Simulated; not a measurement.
Input file:

```yaml
crystal:
  lattice:
    - [3.4726800203, 0.0, 0.0]
    - [0.0, 3.4726800203, 0.0]
    - [0.0, 0.0, 3.4726800203]
  atoms:
    - { symbol: Fe, position: [0.0, 0.0, 0.0], spin: 2.89 }
    - { symbol: Co, position: [0.5, 0.5, 0.0], spin: 1.86 }
    - { symbol: Co, position: [0.5, 0.0, 0.5], spin: 1.86 }
    - { symbol: Co, position: [0.0, 0.5, 0.5], spin: 1.86 }
basis:
  ecutwfc: 420
kpoints:
  mp_grid: { grid: [12, 12, 12] }
hamiltonian:
  xc: pbe
scf:
  occupations: { method: gaussian, width: 0.1 }
output:
  forces: true
  stress: true
  eigenvalues: true
  populations: true
magnetization:
  spin_polarized: true
```

Command:
```bash
dft run input.yaml --threads 1 --pin off --max-ram 2560MiB --backend cpu --events-out ev --progress --plain --runs-dir out
```

All numbers below come from DFT PBE, scalar-relativistic, plane waves, PAW.

From the run's log, abridged (final results; tables in files aren't shown):

```
SCF 1 converged in 15 iterations: F = -19858.792194 eV  dr2 = 1.77e-9
at 1 of the mixer's solves, the last at iteration 6, it left a direction of its history that read negative out of its fit and stepped the other way along it
SCF converged after 15 iterations
Magnetization: 7.1670 μB (37.0835 up, 29.9165 down)
Absolute magnetization: 7.6658 μB (∫|ρ↑−ρ↓|, with the PAW one-centre terms)
Spin contamination: 0.1122 ħ² per cell (⟨S²⟩ above its minimum at these occupations)
Per-site moments (μB) at R_I (Å): [(2.52080363, 1.01291668), (1.61900243, 1.01291668), (1.61900243, 1.01291668), (1.61900243, 1.01291668)]
Free energy (F): -19858.792194 eV
Harris-Foulkes:  -19858.792194 eV  (|F-HF|=1.66e-9)
Internal energy: -19858.772510 eV  (E = F + TS)
E sigma→0 (E₀):  -19858.782352 eV
Entropy (-TS):   -0.019684 eV (-4.921 meV/atom)
Fermi energy:    19.790172 eV
--- Per-component energies (eV) ---
  E_band       = -873.120870
  E_kinetic    = 1717.788742
  E_local      = -10318.108827  (includes V_loc(G=0)·N_el)
  E_nonlocal   = 1581.645049
  E_hartree    = 4341.457630
  E_xc         = -597.162536
  E_vxc        = -770.444724  (∫ρ·V_xc dr)
  E_paw        = -5913.135275  (= ΣΔE_a)
  E_vpaw       = -1766.917166  (= ΣTr[D̂ρ^β])
  E_aug_tail   = 0.001139  (compensation charges beyond the density's cutoff)
  E_ewald      = -10671.258433
  E_smearing   = -0.019684  (= −TS)
--- Forces (eV/Å), atoms counted from 1 ---
  atom   1  Fe     0.00000000     0.00000000     0.00000000
  atom   2  Co     0.00000000     0.00000000     0.00000000
  atom   3  Co     0.00000000     0.00000000     0.00000000
  atom   4  Co     0.00000000     0.00000000     0.00000000
--- Stress (GPa, compression-positive) ---
       14.035094       0.000000       0.000000
        0.000000      14.035094       0.000000
        0.000000       0.000000      14.035094
  P = ⅓ Tr σ = 14.0351 GPa (140.351 kbar)
--- Band table (eV; the first three rows and the last of 168) ---
  k-point 0 ↑: bands = ["-76.2262", "-76.1618", "-76.1618", "-68.5237", "-39.5978", "-39.5978", "-39.5978", "-39.4029", "-39.4029", "-39.4029", "-39.3462", "-39.3462", "-39.3462", "-34.5691", "-34.5691", "-34.5691", "10.5464", "14.2295", "14.2295", "14.3679", "15.0071", "15.0071", "15.0071", "17.1593", "17.1593", "17.1593", "18.2793", "18.2793", "19.0842", "19.1986", "19.1986", "19.4919", "19.4919", "19.4919", "19.7393", "19.7393", "19.7393", "22.3946", "22.3946", "22.3946", "29.8949", "29.8949", "30.0076", "34.8048", "34.8048", "34.8048"]
  k-point 1 ↑: bands = ["-76.2252", "-76.1628", "-76.1618", "-68.5237", "-39.5955", "-39.5955", "-39.5939", "-39.4035", "-39.4035", "-39.4031", "-39.3503", "-39.3477", "-39.3477", "-34.5698", "-34.5692", "-34.5692", "10.6421", "14.2621", "14.2826", "14.4110", "15.0401", "15.0457", "15.0457", "17.1182", "17.1905", "17.1905", "18.2417", "18.2935", "19.0454", "19.1499", "19.1724", "19.2949", "19.2949", "19.4919", "19.6069", "19.6069", "19.7394", "21.9314", "22.7382", "22.7382", "29.9085", "29.9737", "30.5318", "34.4693", "34.4693", "34.5361"]
  k-point 2 ↑: bands = ["-76.2223", "-76.1655", "-76.1617", "-68.5237", "-39.5888", "-39.5888", "-39.5824", "-39.4057", "-39.4057", "-39.4036", "-39.3625", "-39.3519", "-39.3519", "-34.5718", "-34.5697", "-34.5697", "10.9256", "14.3327", "14.4349", "14.5475", "15.1373", "15.1617", "15.1617", "16.9990", "17.2837", "17.2837", "18.1338", "18.3351", "18.7462", "18.7462", "18.9174", "19.0088", "19.1122", "19.4064", "19.4064", "19.4922", "19.7395", "20.8643", "23.5387", "23.5387", "29.9514", "30.0054", "31.9923", "33.4186", "33.4186", "33.8830"]
  k-point 83 ↓: bands = ["-74.1940", "-74.1940", "-74.1940", "-65.5629", "-37.7559", "-37.6250", "-37.6250", "-37.6250", "-37.4143", "-37.4143", "-37.3903", "-37.3903", "-37.3903", "-31.6841", "-31.6841", "-31.6841", "15.3597", "15.3597", "15.3597", "15.4513", "18.6586", "18.6586", "18.6586", "18.8038", "18.8038", "18.8038", "18.9755", "18.9755", "19.3847", "19.5447", "19.5447", "19.5447", "21.1165", "21.1165", "21.1165", "21.5644", "21.5644", "21.5644", "21.6923", "21.6923", "27.5998", "27.5998", "27.5998", "27.8954", "41.0559", "41.0559"]
--- Löwdin populations: 4 sites ---
  site symbol q [e]    m [muB]
     0     Fe     15.8045     2.5686
     1     Co     16.7708     1.6119
     2     Co     16.7708     1.6119
     3     Co     16.7708     1.6119
  spilling = 0.013180 (of n_electrons = 67.000000)
```

The calculation finished and met its thresholds.

Time: 35 s on 1 thread of Intel(R) Xeon(R) Platinum 8259CL CPU @ 2.50GHz (Skylake/Cascade Lake) (shared host), peak memory 0.64 GiB.

Only parallel moments were tried here.